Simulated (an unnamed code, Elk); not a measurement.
## unnamed-code LAPW against Elk on HfRu

```xyz
2
Lattice="3.2250 0.0000 0.0000 0.0000 3.2250 0.0000 0.0000 0.0000 3.2250" Properties=species:S:1:pos:R:3 pbc="T T T"
Hf    0.0000    0.0000    0.0000
Ru    1.6125    1.6125    1.6125
```

Atom numbers follow the list: Hf1, Ru2.

The cell is COD entry 1523508, as deposited and not checked against the literature; nothing was relaxed.

No spin–orbit coupling, which matters for the heavy atoms here.

Levels of theory: DFT, PBE, all-electron LAPW, scalar-relativistic (unnamed code); DFT, PBE, all-electron APW+lo, Dirac cores, scalar-relativistic bands (Elk 11.2.3 with local patches).

For LAPW: a Γ-centred 11×11×11 k mesh, Fermi–Dirac smearing of 0.08 eV, basis error target 0.5 meV/atom, no spin polarisation. Elk uses a Γ-centred 10×10×10 k mesh, Fermi–Dirac smearing of 0.0272 eV, R·Kmax = 8 on the mean sphere radius, lmax = 10.

Levels are in eV from the Fermi level of each run, named by the unnamed code's filling and matched by band index.

Task: Give the gap or its absence and band levels at some symmetry points as each program finds them.

Result: Gap: none: bands cross the Fermi level, a metal.
```csv
quantity,unnamed code,Elk,difference
"third level below zero at X (0.000, 0.500, 0.000)",-1.721,-1.800,-0.079
"highest filled level at X (0.000, 0.500, 0.000)",-0.850,-0.920,-0.070
"lowest empty level at X (0.000, 0.500, 0.000)",1.248,1.168,-0.080
"third empty level at X (0.000, 0.500, 0.000)",1.535,1.492,-0.043
"third level below zero at R (0.500, 0.500, 0.500)",-1.779,-1.855,-0.076
"lowest empty level at R (0.500, 0.500, 0.500)",0.160,0.068,-0.092
"third empty level at R (0.500, 0.500, 0.500)",6.376,6.417,+0.041
"third level below zero at Γ (0.000, 0.000, 0.000)",-1.598,-1.688,-0.090
"lowest empty level at Γ (0.000, 0.000, 0.000)",2.166,2.099,-0.067
"third empty level at Γ (0.000, 0.000, 0.000)",5.762,5.769,+0.007
```

Task: How closely do the listed levels (all under 8 eV) agree, and where least?

Result: On average within 65 meV; the largest difference is 92 meV, for the lowest empty level at R (0.500, 0.500, 0.500). Mesh, smearing or basis can differ between the runs, so the differences give a measure of numerical error and don't rank the programs.

Wall time of the runs with 2 atoms in the input: unnamed code, 44 s on one thread (processor not recorded). Some hosts were shared, and the unnamed code was a development build.
